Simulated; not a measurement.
The cell is COD entry 9016134, as deposited and not checked against the literature; nothing was relaxed. It differs from other determinations.

Below is the log of a run of the program.

```
Engine: dft
Pseudopotentials: kind: paw
Pseudopotential: Fe, paw, valence charge 16, recommended cutoff 420 eV (normal)
Pseudopotential: Si, paw, valence charge 4, recommended cutoff 420 eV (normal)
Functional definition: PBE
  parameter kappa = 0.804
  parameter beta = 0.06672455060314922
  exchange = pbe_x(kappa = kappa, mu = beta*pi^2/3)
  correlation = pbe_c(beta = beta)
Crystal: 3 atoms, lattice volume = 36.941 Å³
Basis set: ecut = 420 eV, 741 PW (Γ), exchange–correlation on 36×36×72 points (8 copies of the dense FFT grid, shifted against one another)
Bands: 18, of which v1, the nominal top of the filled ones, is band 12 counted from 1 (11 counted from 0)
Symmetry: 16 space group operations
Space group: P4/mmm (ITA 123), of the structure as read, at distance tolerance 3.3e-5 Å
Magnetic group: BNS 123.339 (UNI 999), of the structure as read, at distance tolerance 3.3e-5 Å
k-points: 144 of 1372
Non-local potential: Fe, projectors of the file, l = 0: 3, l = 1: 2, l = 2: 3, l = 3: 1
Non-local potential: Si, projectors of the file, l = 0: 2, l = 1: 2, l = 2: 2
PAW form: soft (Blöchl's): semilocal exchange-correlation on the pseudo side does not see the compensation charge
PAW one-centre angular grid: Fe, 590 points (default); XC on 64 Gauss nodes
PAW one-centre angular grid: Si, 110 points (default); XC on 64 Gauss nodes
Initial density: superposition of atomic densities (chi_scale 0.1, normalization cell)
Starting moments: Σ|m| = 3 μB on 1 of 3 sites
Initial wavefunctions: pseudopotential atomic-orbital guess
Functional: x = pbe(κ = 0.804, μ = 0.2195149727645171), c = pbe(β = 0.06672455060314922)
SCF iter   1: F=—  HF=-5753.201011 eV  |F-HF|=—  |Δ(HF+E_count)|=         —  Δρ=1.98e-1 (↑1.98e-1 ↓1.29e-1)  dr2=2.29e0  dr2_m=8.69e0  M=0.217 μB ∫|m|=0.490 μB  β_m=0.30  ethr=3.10e-3  ⟨swp⟩=5.6  Hψ=25845  notcnv=0
Mixer restart at iter 1: flushing history
preconditioner: auto → none  [metal: Δε(μ)=0.005 eV  Ē_g=9.051 eV  σ=0.080 eV  W_gap=0.02  n_scr=8 (ndim 8)  ℏωp=24.4 eV  f_vac=0.000  D(μ)=1.22/eV (n_scr^D=6)  sad-step TF]
SCF iter   2: F=—  HF=-5751.959687 eV  |F-HF|=—  |Δ(HF+E_count)|=    1.24e0  Δρ=1.16e-1 (↑1.07e-1 ↓1.16e-1)  dr2=1.41e0  dr2_m=4.07e0  M=0.270 μB ∫|m|=0.513 μB  β_m=0.56  ethr=3.10e-3  ⟨swp⟩=2.4  Hψ=10956  notcnv=0  defer=140
SCF iter   3: F=—  HF=-5756.495014 eV  |F-HF|=—  |Δ(HF+E_count)|=    4.54e0  Δρ=1.61e-1 (↑1.61e-1 ↓7.82e-2)  dr2=2.23e1  dr2_m=6.17e-1  M=0.100 μB ∫|m|=0.258 μB  β_m=0.32  ethr=3.10e-3  ⟨swp⟩=4.2  Hψ=16270  notcnv=0  defer=154  recentre
SCF iter   4: F=—  HF=-5753.062849 eV  |F-HF|=—  |Δ(HF+E_count)|=    3.43e0  Δρ=3.40e-2 (↑3.16e-2 ↓3.40e-2)  dr2=8.21e-2  dr2_m=3.53e-1  M=0.154 μB ∫|m|=0.289 μB  β_m=0.40  ethr=3.10e-3  ⟨swp⟩=3.8  Hψ=14666  notcnv=0  defer=110
SCF iter   5: F=—  HF=-5753.245599 eV  |F-HF|=—  |Δ(HF+E_count)|=   1.83e-1  Δρ=3.53e-3 (↑3.04e-3 ↓3.53e-3)  dr2=8.07e-3  dr2_m=1.75e-3  M=0.096 μB ∫|m|=0.158 μB  β_m=0.62  ethr=3.42e-4  ⟨swp⟩=3.0  Hψ=11400  notcnv=0  defer=152
SCF iter   6: F=—  HF=-5753.248110 eV  |F-HF|=—  |Δ(HF+E_count)|=   2.51e-3  Δρ=4.22e-3 (↑1.03e-3 ↓4.22e-3)  dr2=4.93e-3  dr2_m=1.58e-3  M=0.077 μB ∫|m|=0.120 μB  β_m=0.76  ethr=3.36e-5  ⟨swp⟩=2.2  Hψ=8511  notcnv=0  defer=152
SCF iter   7: F=—  HF=-5753.246849 eV  |F-HF|=—  |Δ(HF+E_count)|=   1.26e-3  Δρ=2.98e-3 (↑2.98e-3 ↓1.55e-3)  dr2=6.42e-3  dr2_m=3.32e-4  M=0.038 μB ∫|m|=0.054 μB  β_m=0.83  ethr=2.05e-5  ⟨swp⟩=2.3  Hψ=9709  notcnv=0  defer=156
SCF iter   8: F=—  HF=-5753.247745 eV  |F-HF|=—  |Δ(HF+E_count)|=   8.97e-4  Δρ=2.27e-3 (↑2.27e-3 ↓5.27e-4)  dr2=1.90e-3  dr2_m=4.72e-4  M=0.031 μB ∫|m|=0.045 μB  β_m=0.91  ethr=2.05e-5  ⟨swp⟩=1.6  Hψ=5632  notcnv=0  defer=156
SCF iter   9: F=—  HF=-5753.247819 eV  |F-HF|=—  |Δ(HF+E_count)|=   7.32e-5  Δρ=6.61e-4 (↑6.61e-4 ↓1.77e-4)  dr2=1.30e-4  dr2_m=4.98e-5  M=0.013 μB ∫|m|=0.019 μB  β_m=0.92  ethr=7.90e-6  ⟨swp⟩=1.7  Hψ=6087  notcnv=0  defer=156
SCF iter  10: F=—  HF=-5753.247835 eV  |F-HF|=—  |Δ(HF+E_count)|=   1.67e-5  Δρ=1.26e-4 (↑1.26e-4 ↓1.06e-4)  dr2=5.56e-7  dr2_m=4.41e-6  M=0.004 μB ∫|m|=0.005 μB  β_m=0.90  ethr=5.42e-7  ⟨swp⟩=2.5  Hψ=8019  notcnv=0  defer=156
SCF iter  11: F=—  HF=-5753.247837 eV  |F-HF|=—  |Δ(HF+E_count)|=   1.54e-6  Δρ=4.03e-5 (↑2.70e-5 ↓4.03e-5)  dr2=1.51e-7  dr2_m=3.76e-7  M=0.001 μB ∫|m|=0.001 μB  β_m=0.95  ethr=2.32e-9  ⟨swp⟩=2.4  Hψ=9011  notcnv=0  defer=156
SCF iter  12: F=—  HF=-5753.247837 eV  |F-HF|=—  |Δ(HF+E_count)|=   9.17e-8  Δρ=1.79e-5 (↑3.38e-6 ↓1.79e-5)  dr2=1.72e-7  dr2_m=2.73e-8  M=-0.000 μB ∫|m|=0.000 μB  β_m=0.77  ethr=6.30e-10  ⟨swp⟩=2.4  Hψ=8992  notcnv=0  defer=156
SCF iter  13: F=—  HF=-5753.247837 eV  |F-HF|=—  |Δ(HF+E_count)|=   5.80e-9  Δρ=3.75e-6 (↑1.93e-6 ↓3.75e-6)  dr2=1.69e-9  dr2_m=2.63e-9  M=-0.000 μB ∫|m|=0.000 μB  β_m=0.87  ethr=6.30e-10  ⟨swp⟩=1.7  Hψ=5982  notcnv=0  defer=156
SCF iter  14: F=—  HF=-5753.247837 eV  |F-HF|=—  |Δ(HF+E_count)|=  2.00e-10  Δρ=5.51e-7 (↑5.51e-7 ↓2.83e-7)  dr2=1.81e-10  dr2_m=7.47e-12  M=-0.000 μB ∫|m|=0.000 μB  β_m=0.76  ethr=7.04e-12  ⟨swp⟩=2.1  Hψ=8674  notcnv=0  defer=156
SCF iter  15: F=-5753.247837 eV  HF=-5753.247837 eV  |F-HF|=6.37e-12  |Δ(HF+E_count)|=  2.46e-11  Δρ=8.22e-8 (↑6.34e-8 ↓8.22e-8)  dr2=6.94e-12  dr2_m=2.64e-13  M=0.000 μB ∫|m|=0.000 μB  ethr=1.00e-12  ⟨swp⟩=6.7  Hψ=26711  notcnv=0
SCF 1 converged in 15 iterations: F = -5753.247837 eV  dr2 = 6.94e-12
  greatest PAW one-centre occupation: 1.000 electrons in one spin orbital (limit 2), on the Fe atom at site 0 (counted from 0), in its partial waves of l = 0
the search or the solves at the SCF's close seem to have found levels that the self-consistency loop had missed (the run counts 1). By its estimate they hold under 1e-12 electrons; where the run keeps them, the occupations were computed again with them
WARN: the starting moments were not kept: the SCF closed with an absolute magnetisation of 1.8e-6 μB, where they sum to 3 μB in size (1 site). That is at most 0.1 of that sum. Measured as dr2_m measures the in/out step, that magnetisation stands 3.3e-12 eV from none, at or under the dr2_threshold of 1.0e-7 eV: it is no larger than a step whose dr2_m would equal this threshold. The system may hold no moment; this SCF shows only that its start led to no more than that. To try another start: raise the starting moments (crystal.atoms[].spin, magnetization.per_species, magnetization.initial_magnetization, or on a non-collinear deck that types none of these the spinor_matrix: blocks that start its atoms; where the total moment is fixed, keep their sum and leave initial_magnetization as it is; typed ones take the place of any that the run laid by itself, positive ones on a crystal's lanthanoids without a Hubbard term where scf.initial_density.shell_occupations: [] is typed) or, if the notice of its spin-set hold's release reads "site moments contracting" or "site moments show no strong build", lengthen the hold (scf.mixing.spin_hold: { on: { confirm: 4 } }). Each may lead to a state that holds a moment. A second SCF, from the converged charge density, with the starting moments and any scf.initial_density.shell_occupations laid on it anew, would have followed, and was not run: the deck does not ask for one (magnetization.retry_lost_moments is false, the default). To let it run, set magnetization.retry_lost_moments: true and run the deck again, where that key's refused combinations let it; where memory then withholds it, that run's warning says so.
NSCF: frozen V_eff on 113 k-points
SCF converged after 15 iterations
Magnetization: 0.0000 μB (12.0000 up, 12.0000 down)
Absolute magnetization: 0.0000 μB (∫|ρ↑−ρ↓|, with the PAW one-centre terms)
Spin contamination: 0.0000 ħ² per cell (⟨S²⟩ above its minimum at these occupations)
Per-site moments (μB) at R_I (Å): [(1.1861952073011944e-6, 0.9690620106118083), (1.4729184360455999e-8, 0.9690620106118083), (1.4729184376806274e-8, 0.9690620106118083)]
Free energy (F): -5753.247837 eV
Harris-Foulkes:  -5753.247837 eV  (|F-HF|=6.37e-12)
Internal energy: -5753.224600 eV  (E = F + TS)
E sigma→0 (E₀):  -5753.236219 eV
Entropy (-TS):   -0.023237 eV (-7.746 meV/atom)
Fermi energy:    14.368540 eV
--- Per-component energies (eV) ---
  E_band       = -223.613273
  E_kinetic    = 447.970952
  E_local      = -3523.432086  (includes V_loc(G=0)·N_el)
  E_nonlocal   = 262.485364
  E_hartree    = 1571.775269
  E_xc         = -234.145185
  E_vxc        = -253.365235  (∫ρ·V_xc dr)
  E_paw        = -2389.775519  (= ΣΔE_a)
  E_vpaw       = -300.823820  (= ΣTr[D̂ρ^β])
  E_aug_tail   = 0.000809  (compensation charges beyond the density's cutoff)
  E_ewald      = -1888.104205
  E_smearing   = -0.023237  (= −TS)
  E_closure    = 0.000000  (closes the sum)
  Σ components = -5753.247837   (vs F -5753.247837, Δ=0.00e0)
--- Forces (eV/Å), atoms counted from 1 ---
  atom   1  Fe    -0.00000000    -0.00000000     0.00000000
  atom   2  Si     0.00000000     0.00000000     0.46713803
  atom   3  Si     0.00000000     0.00000000    -0.46713803
  max |Σ_I F_I| component: 5.55e-17 eV/Å
--- Stress (GPa, compression-positive) ---
        4.339796       0.000000       0.000000
        0.000000       4.339796       0.000000
        0.000000       0.000000       2.269979
  P = ⅓ Tr σ = 3.6499 GPa (36.499 kbar)
--- PAW observables at the nuclei: V_zz in 10²¹ V/m², potentials from the cell's mean, atoms counted from 1 ---
  atom   1  Fe V_zz =    -4.585364   η = 0.0000   by run symmetry: allowed
            electrostatic potential = -3209.608174 V   contact ρ = 100573.311836 e/Å³   contact ρ_s (e/Å³): all electrons -0.000004, valence -0.000001
  atom   2  Si V_zz =    -2.641428   η = 0.0000   by run symmetry: allowed
            electrostatic potential = -1365.550010 V   contact ρ = 12809.719127 e/Å³   contact ρ_s (e/Å³): all electrons +0.000000, valence +0.000000
  atom   3  Si V_zz =    -2.641428   η = 0.0000   by run symmetry: allowed
            electrostatic potential = -1365.550010 V   contact ρ = 12809.719127 e/Å³   contact ρ_s (e/Å³): all electrons +0.000000, valence +0.000000
--- Band table (eV; the first three rows and the last of 288) ---
  k-point 0 ↑: bands = ["-72.7364", "-38.8603", "-38.8603", "-38.7188", "0.3743", "5.1320", "6.3779", "10.7700", "12.7132", "12.8345", "12.8345", "13.6839", "18.9119", "18.9119", "20.7961", "21.5298", "22.3490", "22.4389"]
  k-point 1 ↑: bands = ["-72.7364", "-38.8603", "-38.8603", "-38.7188", "0.4875", "4.2829", "7.3455", "10.7734", "12.6621", "12.8261", "12.8261", "13.6840", "19.0405", "19.0405", "19.5961", "21.2910", "22.6973", "23.2142"]
  k-point 2 ↑: bands = ["-72.7364", "-38.8603", "-38.8603", "-38.7188", "0.8235", "3.1720", "8.7622", "10.7811", "12.4691", "12.8074", "12.8074", "13.6842", "18.0032", "19.4047", "19.4047", "20.9474", "22.1441", "22.1441"]
  k-point 143 ↓: bands = ["-72.7116", "-38.9799", "-38.9799", "-38.6894", "6.8243", "9.0716", "9.0716", "9.9076", "10.9633", "10.9633", "12.5409", "14.5547", "14.8691", "14.8691", "15.6367", "17.0229", "18.2548", "18.5755"]
--- Löwdin populations: 3 sites ---
  site symbol       q [e]    m [muB]
     0     Fe     15.8260     0.0000
     1     Si      3.9173     0.0000
     2     Si      3.9173     0.0000
  spilling = 0.014139 (of n_electrons = 24.000000)
--- Bader charges: 3 sites ---
  site symbol  charge [e]  shift [e]    m [muB]
     0     Fe     -0.5052     0.0031     0.0000
     1     Si      0.2526     0.0016     0.0000
     2     Si      0.2526     0.0016     0.0000
  estimated error of the sums over rays = 8.3e-4 e
```

The cell and starting positions:

```
CELL_PARAMETERS angstrom
2.68400 0.00000 0.00000
0.00000 2.68400 0.00000
0.00000 0.00000 5.12800
ATOMIC_POSITIONS crystal
Fe 0.00000 0.00000 0.00000
Si 0.50000 0.50000 0.27000
Si 0.50000 0.50000 0.73000
```

Parts of the input that the log doesn't repeat:

```yaml
  band_path:
    path:
      - [0.0, 0.0, 0.0]
      - [0.0, 0.5, 0.0]
      - [0.5, 0.5, 0.0]
      - [0.0, 0.0, 0.0]
      - [0.0, 0.0, 0.5]
      - [0.0, 0.5, 0.5]
      - [0.5, 0.5, 0.5]
      - [0.0, 0.0, 0.5]
      - [0.0, 0.5, 0.0]
    npoints: 14
output:
  forces: true
  stress: true
  eigenvalues: true
  efg: { contact_densities: true }
  populations: true
  bader: true
  dos: { projected: true, de: 0.2, e_range: [-14, 8] }
  write_density: true
  write_potential: true
  elf: true
  volumetric_format: npy
```

Q: Write the input that produced this log.

A: 
```yaml
crystal:
  lattice:
    - [2.684, 0.0, 0.0]
    - [0.0, 2.684, 0.0]
    - [0.0, 0.0, 5.128]
  atoms:
    - { symbol: Fe, position: [0.0, 0.0, 0.0], spin: 3.0 }
    - { symbol: Si, position: [0.5, 0.5, 0.27] }
    - { symbol: Si, position: [0.5, 0.5, 0.73] }
magnetization:
  spin_polarized: true
kpoints:
  mp_grid: { grid: [14, 14, 7] }
  band_path:
    path:
      - [0.0, 0.0, 0.0]
      - [0.0, 0.5, 0.0]
      - [0.5, 0.5, 0.0]
      - [0.0, 0.0, 0.0]
      - [0.0, 0.0, 0.5]
      - [0.0, 0.5, 0.5]
      - [0.5, 0.5, 0.5]
      - [0.0, 0.0, 0.5]
      - [0.0, 0.5, 0.0]
    npoints: 14
scf:
  occupations: { method: fermi_dirac, width: 0.08 }
hamiltonian:
  xc: pbe
  pseudopotentials: { kind: paw }
output:
  forces: true
  stress: true
  eigenvalues: true
  efg: { contact_densities: true }
  populations: true
  bader: true
  dos: { projected: true, de: 0.2, e_range: [-14, 8] }
  write_density: true
  write_potential: true
  elf: true
  volumetric_format: npy
```
This is the input that was run; digits and keys that the log doesn't show could differ in an equivalent one.

Timing: the run behind this (3 atoms in its input) took 30 s of wall time on one thread of Intel Xeon 6975P-C (Granite Rapids), with a peak memory of 0.55 GiB. Launch command: `dft run input.yaml --threads 1 --pin off --max-ram 6144MiB --backend cpu --events-out ev --progress --plain --runs-dir out`. The host was shared, and the program was a development build.
